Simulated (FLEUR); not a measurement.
# TaAl3 (I4/mmm) in FLEUR: single point with PBE

Aim: the single point of TaAl3 with PBE.

Program: FLEUR MaX-R8.1 (later development tree). These are calculated values, not measurements. Logs are shortened: lines on timing, memory, paths and dates and some standing lists are left out, and cuts for length are marked.

### 1 The crystal as given

It takes space group I4/mmm (No. 139, tetragonal). Conventional cell: a = 3.841 Å, b = 3.841 Å, c = 8.540 Å, α = 90.00°, β = 90.00°, γ = 90.00°. Around Ta (site symmetry 4/mmm) lie 12 Al at 2.72 to 2.87 Å. Al (site symmetry -4m2) is surrounded by 8 Al at 2.72 to 2.87 Å and 4 Ta at 2.87 Å. Al (site symmetry 4/mmm) is surrounded by 4 Ta at 2.72 Å and 8 Al at 2.87 Å.

### 2 Single point, PBE

The input, inp.xml:

```xml
<?xml version="1.0" encoding="UTF-8" standalone="no"?>
<fleurInput fleurInputVersion="0.39">
   <comment>
      TaAl3                                                                                               
   </comment>
   <calculationSetup>
      <cutoffs Kmax="5.1" Gmax="15.8" GmaxXC="15.8" numbands="0"/>
      <scfLoop itmax="60" minDistance="0.00001" maxIterBroyd="15" imix="Anderson" alpha="0.05" precondParam="0.0" spinf="2.0" sdNocoIR="T"/>
      <coreElectrons ctail="T" frcor="F" kcrel="0" coretail_lmax="0"/>
      <xcFunctional name="pbe" relativisticCorrections="F"/>
      <magnetism jspins="1"/>
      <soc l_soc="F" theta="0.0" phi="0.0" spav="F"/>
      <expertModes spex="0" secvar="F"/>
      <geometryOptimization l_f="T" forcealpha="1.0" forcemix="BFGS" epsdisp="0.0005" epsforce="0.0002"/>
      <ldaU l_linMix="F" mixParam="0.05" spinf="1.0"/>
   </calculationSetup>
   <cell>
      <bzIntegration valenceElectrons="60.0" mode="hist" fermiSmearingEnergy="0.00183747">
         <kPointListSelection listName="default-1"/>
         <!-- k-points included here -->
         <xi:include xmlns:xi="http://www.w3.org/2001/XInclude" href="kpts.xml"> </xi:include>
      </bzIntegration>
      <!-- symmetry operations included here -->
      <xi:include xmlns:xi="http://www.w3.org/2001/XInclude" href="sym.xml"> </xi:include>
      <bulkLattice scale="1.0">
         <bravaisMatrix>
            <row-1>   -3.6294079949067601     3.6294079949067601     8.0693195246544605</row-1>
            <row-2>    3.6294079949067601    -3.6294079949067601     8.0693195246544605</row-2>
            <row-3>    3.6294079949067601     3.6294079949067601    -8.0693195246544605</row-3>
         </bravaisMatrix>
      </bulkLattice>
   </cell>
[... 14 lines left out ...]
         <lo type="SCLO" l="3" n="4" eDeriv="2"/>
      </species>
      <species name="Aluminum (Al)" element="Al" atomicNumber="13">
         <mtSphere radius="1.92" gridPoints="655" logIncrement="0.017"/>
         <atomicCutoffs lmax="8" lnonsphr="6"/>
         <electronConfig flipSpins="F">
            <coreConfig>(1s1/2)</coreConfig>
            <valenceConfig>(2s1/2) (2p1/2) (2p3/2) (3s1/2) (3p1/2) (3p3/2)</valenceConfig>
            <stateOccupation state="(3p1/2)" spinUp="0.166667" spinDown="0.166667"/>
            <stateOccupation state="(3p3/2)" spinUp="0.333333" spinDown="0.333333"/>
         </electronConfig>
         <energyParameters s="3" p="3" d="3" f="4"/>
         <lo type="SCLO" l="0" n="2" eDeriv="0"/>
         <lo type="SCLO" l="1" n="2" eDeriv="0"/>
         <lo type="SCLO" l="2" n="3" eDeriv="2"/>
         <lo type="SCLO" l="3" n="4" eDeriv="2"/>
      </species>
   </atomSpecies>
   <atomGroups>
      <atomGroup species="Tantalum (Ta)">
         <relPos label="                   1">1.000/2.000 1.000/2.000 .0000000000</relPos>
         <force calculate="T" relaxXYZ="TTT"/>
      </atomGroup>
      <atomGroup species="Aluminum (Al)">
         <relPos label="                   2">1.000/4.000 -1.000/4.000 1.000/2.000</relPos>
         <relPos label="                   3">-1.000/4.000 1.000/4.000 1.000/2.000</relPos>
         <force calculate="T" relaxXYZ="TTT"/>
      </atomGroup>
      <atomGroup species="Aluminum (Al)">
         <relPos label="                   4">.0000000000 .0000000000 .0000000000</relPos>
         <force calculate="T" relaxXYZ="TTT"/>
      </atomGroup>
   </atomGroups>
   <output dos="F" band="F" slice="F">
      <checks vchk="F" cdinf="F"/>
      <bandDOS minEnergy="-.5*Htr" maxEnergy="0.5*Htr" sigma="0.015" storeEVData="T"/>
      <vacuumDOS vacdos="F" integ="F" star="F" nstars="0" locx1="0.0" locy1="0.0" locx2="0.0" locy2="0.0" nstm="0" tworkf="0.0"/>
      <unfoldingBand unfoldBand="F" supercellX="1" supercellY="1" supercellZ="1"/>
      <plotting iplot="0" polar="F">
         <plot TwoD="T" vec1="  1.0  0.0  0.0" vec2="  0.0  1.0  0.0" vec3="  0.0  0.0  1.0" zero="  0.0  0.0  0.0" file="plot"/>
      </plotting>
      <chargeDensitySlicing numkpt="0" minEigenval="0.0" maxEigenval="0.0" nnne="0" pallst="F"/>
      <specialOutput eonly="F"/>
      <moessbauerParams electricFieldGradient="T" isomerShift="T" coreHyperfine="T" valenceHyperfine="T"/>
      <magneticCircularDichroism mcd="F" energyLo="-10.0" energyUp="0.0"/>
   </output>
  <!-- We include the file relax.xml here to enable relaxations (see documentation) -->
  <xi:include xmlns:xi="http://www.w3.org/2001/XInclude" href="relax.xml"> <xi:fallback/> </xi:include>
</fleurInput>
```

The input, crystal.txt:

```
TaAl3
&input cartesian=F /
-1.9206000000  1.9206000000  4.2701000000
1.9206000000  -1.9206000000  4.2701000000
1.9206000000  1.9206000000  -4.2701000000
1.8897261246
1.0 1.0 1.0

4
73 0.5000000000  0.5000000000  0.0000000000
13 0.2500000000  0.7500000000  0.5000000000
13 0.7500000000  0.2500000000  0.5000000000
13 0.0000000000  0.0000000000  0.0000000000

&kpt div1=10 div2=10 div3=10 gamma=T /
```

Potentials or basis: all-electron, FLAPW.

Command:

```
> inpgen -f crystal.txt -profile fastHighL
> # inp.xml edited to the form shown
> fleur_MPI
```

Standard output:

```text
Welcome to FLEUR        (www.flapw.de)
      MaX-Release 8.1          (www.max-centre.eu)

 ========== k-point set info ==========
 Selected k-point list: default-1
 k-point list type: mesh
 10 x 10 x 10
 Number of k points: 102

 ------------Calculation Setup---------------------------
 Number of MPI-tasks      :            1
 Number of PE/node        :            1
 Number of OMP-threads    :            1
 Most efficient MPI parallelization for:
           1           2           3           6          17          34          51         102
 Additional eigenvalue parallelization possible
 Number of basis functions:         1080
 Approximate size of matrices (H+S) per k-point:         0.017 GB
 --------------------------------------------------------
 Iteration:     1   Distance:       7.31558526 me/bohr^3
 Iteration:     2   Distance:       6.73729371 me/bohr^3
 Iteration:     3   Distance:       3.54789197 me/bohr^3
 Iteration:     4   Distance:       0.86300915 me/bohr^3
 Iteration:     5   Distance:       0.74119275 me/bohr^3
 Iteration:     6   Distance:       0.40377242 me/bohr^3
 Iteration:     7   Distance:       0.08208770 me/bohr^3
 Iteration:     8   Distance:       0.07104407 me/bohr^3
 Iteration:     9   Distance:       0.01507211 me/bohr^3
 Iteration:    10   Distance:       0.00399291 me/bohr^3
 Iteration:    11   Distance:       0.00296392 me/bohr^3
 Iteration:    12   Distance:       0.00155043 me/bohr^3
 Iteration:    13   Distance:       0.00015774 me/bohr^3
 Iteration:    14   Distance:       0.00011621 me/bohr^3
 Iteration:    15   Distance:       0.00000479 me/bohr^3

 ********************************************************************
 Run finished successfully
 Stop message:
   Structural relaxation: Done
 ********************************************************************
```

out.xml (last iteration):

```text
<iteration numberForCurrentRun="   16" overallNumber="   16">
         <energyParameters units="Htr">
            <atomicEP atomType="1" spin="1" branch="6s" branchLowest="-2.09" branchHighest="1.70" value="0.2077612235"/>
            <atomicEP atomType="1" spin="1" branch="6p" branchLowest="-0.82" branchHighest="2.53" value="0.3449023935"/>
            <atomicEP atomType="1" spin="1" branch="5d" branchLowest="-7.57" branchHighest="0.78" value="0.3562648646"/>
            <atomicEP atomType="1" spin="1" branch="4f" branchLowest="-9.99" branchHighest="-0.33" value="-0.3010599735"/>
            <loAtomicEP atomType="1" spin="1" branch="5s" branchLowest="-19.26" branchHighest="-2.09" value="-2.1003931717"/>
            <loAtomicEP atomType="1" spin="1" branch="5p" branchLowest="-14.12" branchHighest="-0.82" value="-0.8917306288"/>
            <loAtomicEP atomType="1" spin="1" branch="5d" branchLowest="-7.57" branchHighest="0.78" value="0.3522697601"/>
            <loAtomicEP atomType="1" spin="1" branch="4f" branchLowest="-9.99" branchHighest="-0.33" value="-0.3253593773"/>
            <atomicEP atomType="2" spin="1" branch="3s" branchLowest="-3.38" branchHighest="2.35" value="0.0617552951"/>
            <atomicEP atomType="2" spin="1" branch="3p" branchLowest="-1.96" branchHighest="2.77" value="0.1998276243"/>
            <atomicEP atomType="2" spin="1" branch="3d" branchLowest="-9.99" branchHighest="2.80" value="0.3661807458"/>
            <atomicEP atomType="2" spin="1" branch="4f" branchLowest="-9.99" branchHighest="5.42" value="0.5296035088"/>
            <loAtomicEP atomType="2" spin="1" branch="2s" branchLowest="-54.95" branchHighest="-3.38" value="-3.3979745241"/>
            <loAtomicEP atomType="2" spin="1" branch="2p" branchLowest="-9.99" branchHighest="-1.96" value="-1.9818209831"/>
            <loAtomicEP atomType="2" spin="1" branch="3d" branchLowest="-9.99" branchHighest="2.80" value="0.3661810901"/>
            <loAtomicEP atomType="2" spin="1" branch="4f" branchLowest="-9.99" branchHighest="5.42" value="0.5296059669"/>
            <atomicEP atomType="3" spin="1" branch="3s" branchLowest="-3.39" branchHighest="2.35" value="0.0509876128"/>
            <atomicEP atomType="3" spin="1" branch="3p" branchLowest="-1.96" branchHighest="2.76" value="0.1889411030"/>
            <atomicEP atomType="3" spin="1" branch="3d" branchLowest="-9.99" branchHighest="2.79" value="0.3552164863"/>
            <atomicEP atomType="3" spin="1" branch="4f" branchLowest="-9.99" branchHighest="5.41" value="0.5186203576"/>
            <loAtomicEP atomType="3" spin="1" branch="2s" branchLowest="-54.95" branchHighest="-3.39" value="-3.4028324760"/>
            <loAtomicEP atomType="3" spin="1" branch="2p" branchLowest="-9.99" branchHighest="-1.96" value="-1.9867418309"/>
            <loAtomicEP atomType="3" spin="1" branch="3d" branchLowest="-9.99" branchHighest="2.79" value="0.3552168604"/>
            <loAtomicEP atomType="3" spin="1" branch="4f" branchLowest="-9.99" branchHighest="5.41" value="0.5186228518"/>
         </energyParameters>
         <eigenvalues>
            <eigenvaluesAt spin="1" ikpt="1" k_x="0.00000000" k_y="0.00000000" k_z="0.00000000">
                      -3.4027674350       -3.3979804745       -3.3978346105       -2.1004344120       -1.9882813705
                      -1.9856142201       -1.9856142201       -1.9822213610       -1.9822213610       -1.9814838114
                      -1.9814838114       -1.9810704876       -1.9809407643       -0.8724883097       -0.8724883097
                      -0.8656048337       -0.3336002580       -0.3336002580       -0.3321197868       -0.3310516982
                      -0.3310105293       -0.3310105293       -0.3308741221       -0.0151217991        0.2388943360
                       0.2761758004        0.2818636056        0.3044566358        0.3044566358        0.3925472700
                       0.4340513546        0.4340513546        0.4498690600        0.4591382527        0.5475814014
                       0.5678502577        0.5678502577        0.6106079228        0.7059827250        0.7059827250
                       0.7261515895        0.7297702952        0.8853962874        0.8853962874        0.9018413402
                       0.9018413402
            </eigenvaluesAt>
            <eigenvaluesAt spin="1" ikpt="2" k_x="0.00000000" k_y="0.00000000" k_z="0.10000000">
                      -3.4027673921       -3.3979735009       -3.3978415931       -2.1004307859       -1.9882809530
                      -1.9856159043       -1.9856123107       -1.9822279489       -1.9821457897       -1.9815612640
                      -1.9814779942       -1.9810649041       -1.9809467515       -0.8726633002       -0.8726338512
                      -0.8655811922       -0.3336035824       -0.3336013259       -0.3321092798       -0.3310448497
[... 68 lines left out ...]
            <totalCharge value="112.0000000005"/>
         </allElectronCharges>
         <moessbauerParams unitsHFF="kG" unitsIS="e/bohr^3" unitsEFG="Htr/bohr^2">
            <coreIsomerShift atomType="1" isTotal="1394658.62389">
               <shell n="1" l="0" isomerShift="1169564.63597"/>
               <shell n="2" l="0" isomerShift="165966.98179"/>
               <shell n="2" l="1" isomerShift="9787.59872"/>
               <shell n="3" l="0" isomerShift="37162.16702"/>
               <shell n="3" l="1" isomerShift="2446.38482"/>
               <shell n="4" l="0" isomerShift="9143.24839"/>
               <shell n="3" l="2" isomerShift="0.00094"/>
               <shell n="4" l="1" isomerShift="587.60602"/>
               <shell n="4" l="2" isomerShift="0.00023"/>
            </coreIsomerShift>
            <coreIsomerShift atomType="2" isTotal="1403.14018">
               <shell n="1" l="0" isomerShift="1403.14018"/>
            </coreIsomerShift>
            <coreIsomerShift atomType="3" isTotal="1403.12611">
               <shell n="1" l="0" isomerShift="1403.12611"/>
            </coreIsomerShift>
            <isomerShift atomType="1" nucleusRadius="0.0001336" averageDensity="1396297.89326"/>
            <isomerShift atomType="2" nucleusRadius="0.0000708" averageDensity="1501.78746"/>
            <isomerShift atomType="3" nucleusRadius="0.0000708" averageDensity="1502.23371"/>
            <electricFieldGradient atomType="1" VXX="1.06751" VYY="1.06751" VZZ="-2.13502" asymParam="0.00000">
            </electricFieldGradient>
            <electricFieldGradient atomType="2" VXX="0.04684" VYY="0.04684" VZZ="-0.09368" asymParam="0.00000">
            </electricFieldGradient>
            <electricFieldGradient atomType="3" VXX="-0.21681" VYY="-0.21681" VZZ="0.43361" asymParam="0.00000">
            </electricFieldGradient>
         </moessbauerParams>
         <totalEnergy                                    value="   -16354.6315789393" units="Htr">
            <sumOfEigenvalues                            value="    -9943.2753143187">
               <coreElectrons value="-9876.4642597207"/>
               <valenceElectrons value="-66.8110545980"/>
            </sumOfEigenvalues>
            <densityCoulombPotentialIntegral value="-27729.0935742084"/>
            <densityEffectivePotentialIntegral value="-28216.9558742392"/>
            <chargeDenXCDenIntegral value="-373.6541919789"/>
            <FockExchangeEnergyValence value="0.0000000000"/>
            <FockExchangeEnergyCore value="0.0000000000"/>
            <atomTypeDependentContributions atomType="1">
               <electronNucleiInteractionDifferentMTs value="19474.5929764901"/>
               <MadelungTerm value="-33.7186480738"/>
            </atomTypeDependentContributions>
            <atomTypeDependentContributions atomType="2">
               <electronNucleiInteractionDifferentMTs value="571.0513083299"/>
               <MadelungTerm value="-16.8222958684"/>
            </atomTypeDependentContributions>
            <atomTypeDependentContributions atomType="3">
               <electronNucleiInteractionDifferentMTs value="285.6662357770"/>
               <MadelungTerm value="-8.2596952377"/>
            </atomTypeDependentContributions>
            <tkbTimesEntropy value="0.0002150965"/>
            <freeEnergy value="-16354.6317940359"/>
            <extrapolationTo0K value="-16354.6316864876"/>
         </totalEnergy>
         <totalForcesOnRepresentativeAtoms units="Htr/bohr">
            <forceTotal atomType="1" x="0.000000" y="0.000000" z="8.069320" F_x="0.00000000" F_y="0.00000000" F_z="0.00000000"/>
            <forceTotal atomType="2" x="0.000000" y="3.629408" z="-4.034660" F_x="0.00000000" F_y="0.00000000" F_z="0.00000000"/>
            <forceTotal atomType="3" x="0.000000" y="0.000000" z="0.000000" F_x="0.00000000" F_y="0.00000000" F_z="0.00000000"/>
         </totalForcesOnRepresentativeAtoms>
      </iteration>
```

Run time: 18 min. Hardware: 1 thread of Arm Neoverse V1, shared host; peak memory 0.14 GiB.

What came out:

* Free energy: -445032.2027 eV
* Band gap on the k mesh: none (metal or under the smearing width)
* Valence electrons inside the program's atomic spheres: Ta 25.39; Al 8.79, 8.82 (radii Ta 2.66, Al 1.92 bohr)

Core levels (eV from the Fermi level):
| atom | levels |
| --- | --- |
| 1 Ta | 1s1/2 -67275.1, 2s1/2 -11546.7, 2p1/2 -11033.7, 2p3/2 -9763.3, 3s1/2 -2641.2, 3p1/2 -2413.5, 3p3/2 -2140.0, 4s1/2 -534.5, 3d3/2 -1756.1, 3d5/2 -1696.5, 4p1/2 -440.7, 4p3/2 -377.7, 4d3/2 -223.6, 4d5/2 -212.1 |
| 2 Al | 1s1/2 -1505.7 |
| 3 Al | 1s1/2 -1505.7 |
| 4 Al | 1s1/2 -1505.8 |
